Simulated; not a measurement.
# CuO (P4/mmm): a series of runs, part 2 of 2

### Step 4. Band structure, r2SCAN

The input, input.yaml:

```yaml
crystal:
  lattice:
    - [4.160937, 0.0, 0.0]
    - [0.0, 4.160937, 0.0]
    - [0.0, 0.0, 3.887643]
  atoms:
    - { symbol: Cu, position: [0.5, 0.0, 0.5] }
    - { symbol: Cu, position: [0.0, 0.5, 0.5] }
    - { symbol: Cu, position: [0.0, 0.0, 0.0] }
    - { symbol: O, position: [0.0, 0.0, 0.5] }
    - { symbol: O, position: [0.5, 0.0, 0.0] }
    - { symbol: O, position: [0.0, 0.5, 0.0] }
hamiltonian:
  xc: r2scan
  pseudopotentials: { kind: paw }
kpoints:
  mp_grid: { grid: [7, 7, 7] }
  band_path:
    path:
      - [[0.0, 0.0, 0.0], [0.0, 0.5, 0.0], [0.5, 0.5, 0.0], [0.0, 0.0, 0.0], [0.0, 0.0, 0.5], [0.0, 0.5, 0.5], [0.5, 0.5, 0.5], [0.0, 0.0, 0.5]]
      - [[0.0, 0.5, 0.0], [0.0, 0.5, 0.5]]
      - [[0.5, 0.5, 0.0], [0.5, 0.5, 0.5]]
    npoints: 14
scf:
  occupations: { method: fermi_dirac, width: 0.05 }
  n_extra_bands: 15
output:
  forces: true
  stress: true
  eigenvalues: true
  fatbands: false
```

Potentials or basis: built-in PAW.

Started as:

```bash
$ dft run input.yaml --threads 2 --pin off --max-ram 5632MiB --backend cpu --events-out ev --progress --plain --runs-dir out
```

The program printed:

```text
Warning: RAYON_NUM_THREADS=2 ignored (pool sized by the plan → 2); use --threads N
scf.n_extra_bands = 15 over 38 filled bands (N_el = 75.0): the run solves 53 bands
Engine: dft, aarch64-unknown-linux-gnu
Pseudopotentials: kind: paw
Pseudopotential: Cu, paw, valence charge 19, recommended cutoff 500 eV (meta_gga), Cu.paw
Pseudopotential: O, paw, valence charge 6, recommended cutoff 500 eV (meta_gga), O.paw
Functional definition: r2SCAN
  parameter k0 = 0.174
  parameter k1 = 0.065
  parameter a1 = 4.9479
  exchange = r2scan_x(k0 = k0, k1 = k1, a1 = a1)
  correlation = r2scan_c
Crystal: 6 atoms, lattice volume = 67.308 Å³
Basis set: ecut = 500 eV, 1687 PW (Γ), exchange–correlation on 128×128×120 points (64 copies of the dense FFT grid, shifted against one another)
Bands: 53, of which v1, the nominal top of the filled ones, is band 38 counted from 1 (37 counted from 0)
Symmetry: 16 space group operations
Space group: P4/mmm (ITA 123), of the structure as read, at distance tolerance 4.1e-5 Å
k-points: 40 of 343
Non-local potential: Cu, projectors of the file, l = 0: 3, l = 1: 2, l = 2: 3, l = 3: 1
Non-local potential: O, projectors of the file, l = 0: 2, l = 1: 2, l = 2: 1
PAW form: soft (Blöchl's): semilocal exchange-correlation on the pseudo side does not see the compensation charge
PAW frozen core: Cu, regenerated for the run's functional (the file was generated under x = pbe(κ = 0.804, μ = 0.2195149727645171), c = pbe(β = 0.06672455060314922))
PAW frozen core: O, regenerated for the run's functional (the file was generated under x = pbe(κ = 0.804, μ = 0.2195149727645171), c = pbe(β = 0.06672455060314922))
PAW one-centre angular grid: Cu, 590 points (default); XC on 160 Gauss nodes
PAW one-centre angular grid: O, 302 points (default); XC on 160 Gauss nodes
Initial density: superposition of atomic densities (neutral atoms: chi_scale 0, normalization atom), corrected by the library's trained network
Initial wavefunctions: pseudopotential atomic-orbital guess
Functional: x = r2scan, c = r2scan; τ floored in thin density (d = 2e-4 eV/Å³)
SCF iter   1: F=—  HF=-21594.276401 eV  |F-HF|=—  |Δ(HF+E_count)|=         —  Δρ=2.69e-2  dr2=2.86e-1  dr2_τ=1.23e-1  ethr=1.77e-3  ⟨swp⟩=5.7  Hψ=8076  notcnv=0  defer=61
preconditioner: auto → LDOS  [metal: Δε(μ)=0.040 eV  Ē_g=16.376 eV  σ=0.050 eV  W_gap=0.20  n_scr=26 (ndim 8)  ℏωp=32.3 eV  f_vac=0.125  D(μ)=2.68/eV (n_scr^D=26)  β→1.0]
SCF iter   2: F=—  HF=-21594.386910 eV  |F-HF|=—  |Δ(HF+E_count)|=   1.11e-1  Δρ=2.84e-2  dr2=2.94e-1  dr2_τ=6.27e-3  ethr=3.81e-4  ⟨swp⟩=3.0  Hψ=4342  notcnv=0  defer=355
SCF iter   3: F=—  HF=-21594.275612 eV  |F-HF|=—  |Δ(HF+E_count)|=   1.11e-1  Δρ=4.90e-3  dr2=1.46e-2  dr2_τ=6.14e-4  ethr=3.81e-4  ⟨swp⟩=2.2  Hψ=2928  notcnv=0  defer=355
SCF iter   4: F=—  HF=-21594.275120 eV  |F-HF|=—  |Δ(HF+E_count)|=   4.91e-4  Δρ=3.35e-3  dr2=5.17e-3  dr2_τ=1.57e-4  ethr=1.95e-5  ⟨swp⟩=2.7  Hψ=3692  notcnv=0  defer=352
SCF iter   5: F=—  HF=-21594.274645 eV  |F-HF|=—  |Δ(HF+E_count)|=   4.76e-4  Δρ=2.55e-3  dr2=3.00e-3  dr2_τ=2.56e-5  ethr=6.89e-6  ⟨swp⟩=1.3  Hψ=1781  notcnv=0  defer=352
SCF iter   6: F=—  HF=-21594.274188 eV  |F-HF|=—  |Δ(HF+E_count)|=   4.57e-4  Δρ=6.38e-4  dr2=1.91e-4  dr2_τ=2.19e-6  ethr=4.00e-6  ⟨swp⟩=2.0  Hψ=2043  notcnv=0  defer=352
SCF iter   7: F=—  HF=-21594.274156 eV  |F-HF|=—  |Δ(HF+E_count)|=   3.17e-5  Δρ=3.08e-4  dr2=5.19e-5  dr2_τ=4.00e-7  ethr=2.55e-7  ⟨swp⟩=2.1  Hψ=2297  notcnv=0  defer=352
SCF iter   8: F=—  HF=-21594.274157 eV  |F-HF|=—  |Δ(HF+E_count)|=   9.71e-7  Δρ=5.38e-5  dr2=1.38e-6  dr2_τ=7.35e-8  ethr=6.92e-8  ⟨swp⟩=1.1  Hψ=1776  notcnv=0  defer=352
SCF iter   9: F=—  HF=-21594.274157 eV  |F-HF|=—  |Δ(HF+E_count)|=   1.16e-7  Δρ=2.38e-5  dr2=3.13e-7  dr2_τ=3.32e-9  ethr=1.84e-9  ⟨swp⟩=1.2  Hψ=1776  notcnv=0  defer=352
SCF iter  10: F=-21594.274157 eV  HF=-21594.274157 eV  |F-HF|=6.34e-9  |Δ(HF+E_count)|=   1.59e-8  Δρ=3.50e-6  dr2=7.18e-9  dr2_τ=3.46e-10  ethr=1.33e-10  ⟨swp⟩=9.6  Hψ=9782  notcnv=0
SCF 1 converged in 10 iterations: F = -21594.274157 eV  dr2 = 7.18e-9
NSCF: frozen V_eff on 129 k-points
SCF converged after 10 iterations
Free energy (F): -21594.274157 eV
Harris-Foulkes:  -21594.274157 eV  (|F-HF|=6.34e-9)
Internal energy: -21594.248682 eV  (E = F + TS)
E sigma→0 (E₀):  -21594.261420 eV
Entropy (-TS):   -0.025475 eV (-4.246 meV/atom)
Fermi energy:    9.767100 eV
--- Per-component energies (eV) ---
  E_band       = -1514.582403
  E_kinetic    = 1413.104159
  E_local      = -16108.041576  (includes V_loc(G=0)·N_el)
  E_nonlocal   = 1337.881443
  E_hartree    = 7030.707245
  E_xc         = -465.389981
  E_vxc        = -680.179969  (∫ρ·V_xc dr)
  E_paw        = -5514.674554  (= ΣΔE_a)
  E_vpaw       = -1584.187969  (= ΣTr[D̂ρ^β])
  E_aug_tail   = 0.003613  (compensation charges beyond the density's cutoff)
  E_vtau       = 45.424534  (kinetic-family band-sum trace: ∫τ·v_τ [+ j·A + Jᵃ·Aᵃ] dr)
  E_ewald      = -9286.839884
  E_core_change = -0.999147  (= ΣΔE_core)
  E_smearing   = -0.025475  (= −TS)
  E_closure    = 0.000000  (closes the sum)
  Σ components = -21594.274157   (vs F -21594.274157, Δ=0.00e0)
--- Forces (eV/Å), atoms counted from 1 ---
  atom   1  Cu    -0.00000000    -0.00000000    -0.00000000
  atom   2  Cu    -0.00000000     0.00000000     0.00000000
  atom   3  Cu     0.00000000     0.00000000     0.00000000
  atom   4  O     -0.00000000     0.00000000     0.00000000
  atom   5  O      0.00000000    -0.00000000     0.00000000
  atom   6  O      0.00000000     0.00000000     0.00000000
  max |Σ_I F_I| component: 2.74e-28 eV/Å
--- Stress (GPa, compression-positive) ---
       -3.636833       0.000000       0.000000
        0.000000      -3.636833       0.000000
        0.000000       0.000000      -7.051875
  P = ⅓ Tr σ = -4.7752 GPa (-47.752 kbar)
--- Band table (eV; the first three rows and the last of 40) ---
  k-point 0: bands = ["-106.8138", "-106.2179", "-106.2169", "-62.7011", "-62.5972", "-62.5972", "-62.1775", "-62.1763", "-62.1178", "-62.1178", "-61.8688", "-61.8688", "-11.2110", "-9.1207", "-8.6784", "3.6519", "3.8037", "3.8037", "6.2941", "6.2941", "6.4380", "6.6562", "6.7607", "6.8272", "6.8272", "6.8514", "7.3021", "7.4159", "7.4424", "7.5925", "7.5925", "7.7864", "7.7864", "7.9282", "8.1050", "8.1689", "8.1689", "8.3214", "8.4091", "11.3926", "16.4713", "17.9316", "19.0954", "19.0954", "21.2799", "22.1187", "23.7571", "24.6770", "24.6770", "26.4707", "26.4707", "28.3040", "28.5806"]
  k-point 1: bands = ["-106.8138", "-106.2179", "-106.2169", "-62.7011", "-62.5972", "-62.5972", "-62.1775", "-62.1763", "-62.1178", "-62.1178", "-61.8688", "-61.8688", "-11.1477", "-9.1262", "-8.6392", "3.3788", "3.8207", "3.8207", "5.7586", "5.7683", "5.8477", "5.8477", "6.6879", "6.8802", "7.1354", "7.1354", "7.2718", "7.3691", "7.3691", "7.5187", "7.8779", "7.8779", "7.9172", "7.9992", "8.1052", "8.5609", "8.5609", "8.5652", "8.8163", "12.0680", "16.7952", "18.3757", "18.8630", "18.8630", "20.5325", "22.8602", "23.9022", "24.3533", "24.3533", "26.7531", "26.7531", "26.8793", "29.6071"]
  k-point 2: bands = ["-106.8138", "-106.2179", "-106.2169", "-62.7012", "-62.5972", "-62.5972", "-62.1777", "-62.1764", "-62.1179", "-62.1179", "-61.8688", "-61.8688", "-10.9946", "-9.1488", "-8.5489", "2.9242", "3.8791", "3.8791", "4.5113", "4.8025", "5.2897", "5.2897", "6.7758", "6.8957", "6.8957", "6.9160", "7.1871", "7.5804", "7.5951", "7.5951", "7.8805", "8.1056", "8.1940", "8.1940", "8.4545", "8.8300", "9.0804", "9.0804", "9.4663", "13.5298", "17.4289", "18.3619", "18.3619", "19.5494", "19.7449", "23.9189", "23.9189", "24.0704", "24.3449", "25.4189", "26.8151", "26.8151", "27.7129"]
  k-point 39: bands = ["-106.8138", "-106.2174", "-106.2174", "-62.7014", "-62.5973", "-62.5973", "-62.1770", "-62.1769", "-62.1229", "-62.1126", "-61.8736", "-61.8642", "-10.6514", "-8.7346", "-8.6980", "1.7439", "2.3117", "2.3194", "4.2854", "4.3744", "4.3744", "4.5836", "4.8576", "7.0163", "7.3683", "7.4192", "7.4824", "7.5340", "7.5352", "7.7501", "8.1920", "8.4623", "8.5950", "9.1523", "9.7468", "10.8208", "10.8745", "10.9574", "10.9904", "12.2887", "17.2288", "18.4658", "18.5630", "19.5156", "19.5488", "21.6590", "22.1621", "24.6872", "26.4890", "26.6898", "27.3973", "27.5468", "28.2484"]
```

It took 21 s on 2 threads of Arm Neoverse V1, shared host; peak memory 0.55 GiB.

Results:

- Free energy: -21594.2742 eV
- Pressure: -4.8 GPa
- Band gap on the k mesh: none (metal or under the smearing width)

Levels at the corners of the path, in eV from the Fermi level:
```csv
point,band 36,band 37,band 38,band 39,band 40,band 41
Γ,-1.60,-1.60,-1.45,-1.36,1.63,6.70
X,-1.46,-1.19,-0.68,-0.59,4.24,4.31
M,-0.91,-0.47,-0.47,1.00,3.85,6.77
Γ,-1.60,-1.60,-1.45,-1.36,1.63,6.70
Z,-0.72,-0.31,-0.31,0.08,5.45,7.24
R,-0.58,-0.23,1.20,1.31,4.94,7.02
A,1.23,1.26,1.36,1.36,2.19,7.58
Z,-0.72,-0.31,-0.31,0.08,5.45,7.24
X,-1.46,-1.19,-0.68,-0.59,4.24,4.31
R,-0.58,-0.23,1.20,1.31,4.94,7.02
M,-0.91,-0.47,-0.47,1.00,3.85,6.77
A,1.23,1.26,1.36,1.36,2.19,7.58
```

Caveat: an odd number of electrons without spin polarisation forces a metal; a magnetic or distorted state may lie lower; the run has no spin polarisation; semilocal functionals often make such compounds metallic where correlation or magnetic order opens a gap, which also shifts bond lengths; the PAW data sets come from PBE, with cores solved anew for the run's functional, which leaves a small shift of forces and pressure.

### Step 5. Band structure, PBE

Changes to input.yaml since step 4:

```diff
@@ -13,4 +13,4 @@
 hamiltonian:
-  xc: r2scan
-  pseudopotentials: { kind: paw }
+  xc: pbe
+  pseudopotentials: { kind: nc, accuracy: standard }
 kpoints:
```

Potentials or basis: PseudoDojo standard (PBE files).

Started as:

```bash
$ dft run input.yaml --threads 2 --pin off --max-ram 5632MiB --backend cpu --events-out ev --progress --plain --runs-dir out
```

It took 38 s on 2 threads of Arm Neoverse V1, shared host; peak memory 1.2 GiB.

The run converged. Its results:

```
Free energy            : -16824.0014 eV
Pressure               : 1.6 GPa
Band gap on the k mesh : none (metal or under the smearing width)
```

Stress tensor (GPa, compression positive):
```
1.93 0.00 0.00
0.00 1.93 0.00
0.00 0.00 0.89
```

Levels at the corners of the path, in eV from the Fermi level:
| point | band 35 | band 36 | band 37 | band 38 | band 39 | band 40 | band 41 | band 42 |
| --- | --- | --- | --- | --- | --- | --- | --- | --- |
| Γ | -1.50 | -1.50 | -1.46 | -1.45 | -1.38 | 1.27 | 6.02 | 7.47 |
| X | -1.52 | -1.50 | -0.99 | -0.74 | -0.63 | 3.78 | 3.93 | 8.42 |
| M | -1.35 | -0.80 | -0.48 | -0.48 | 0.95 | 3.56 | 6.21 | 6.21 |
| Γ | -1.50 | -1.50 | -1.46 | -1.45 | -1.38 | 1.27 | 6.02 | 7.47 |
| Z | -1.14 | -0.75 | -0.18 | -0.18 | 0.02 | 5.05 | 6.72 | 7.63 |
| R | -0.83 | -0.43 | -0.07 | 1.16 | 1.21 | 4.62 | 6.43 | 7.52 |
| A | 0.16 | 1.19 | 1.20 | 1.25 | 1.25 | 1.89 | 6.92 | 8.27 |
| Z | -1.14 | -0.75 | -0.18 | -0.18 | 0.02 | 5.05 | 6.72 | 7.63 |
| X | -1.52 | -1.50 | -0.99 | -0.74 | -0.63 | 3.78 | 3.93 | 8.42 |
| R | -0.83 | -0.43 | -0.07 | 1.16 | 1.21 | 4.62 | 6.43 | 7.52 |
| M | -1.35 | -0.80 | -0.48 | -0.48 | 0.95 | 3.56 | 6.21 | 6.21 |
| A | 0.16 | 1.19 | 1.20 | 1.25 | 1.25 | 1.89 | 6.92 | 8.27 |

Caveat: an odd number of electrons without spin polarisation forces a metal; a magnetic or distorted state may lie lower; the run has no spin polarisation; semilocal functionals often make such compounds metallic where correlation or magnetic order opens a gap, which also shifts bond lengths. With open d or f shells a metallic result of PBE can be an artefact of self-interaction; +U or a hybrid may open a gap.

### Step 6. Overview

| level | potentials or basis | U | cutoff (eV) | hubbard projectors | double counting | gap on the mesh (eV) | pressure (GPa) |
| --- | --- | --- | --- | --- | --- | --- | --- |
| PBE | built-in PAW | - | 420 | - | - | none | 1.8 |
| PBEsol+U | built-in PAW | Cu d U = 4.5 eV | 420 | ortho-atomic (the default) | fll (the default) | none | -3.0 |
| r2SCAN | built-in PAW | - | 500 | - | - | none | -4.8 |
| PBE | PseudoDojo standard (PBE files) | - | 1252 | - | - | none | 1.6 |

Alike in all rows: task band structure; no spin polarisation; cell as given; k mesh 7 × 7 × 7; smearing fermi-dirac 0.05 eV.

Caveats: an odd number of electrons without spin polarisation forces a metal; a magnetic or distorted state may lie lower; the run has no spin polarisation; semilocal functionals often make such compounds metallic where correlation or magnetic order opens a gap, which also shifts bond lengths (some runs); the PAW data sets come from PBE, with cores solved anew for the run's functional, which leaves a small shift of forces and pressure (some runs); U without spin polarisation on a metal has little footing (some runs).

Absolute energies hang on the potentials; compare differences alone.
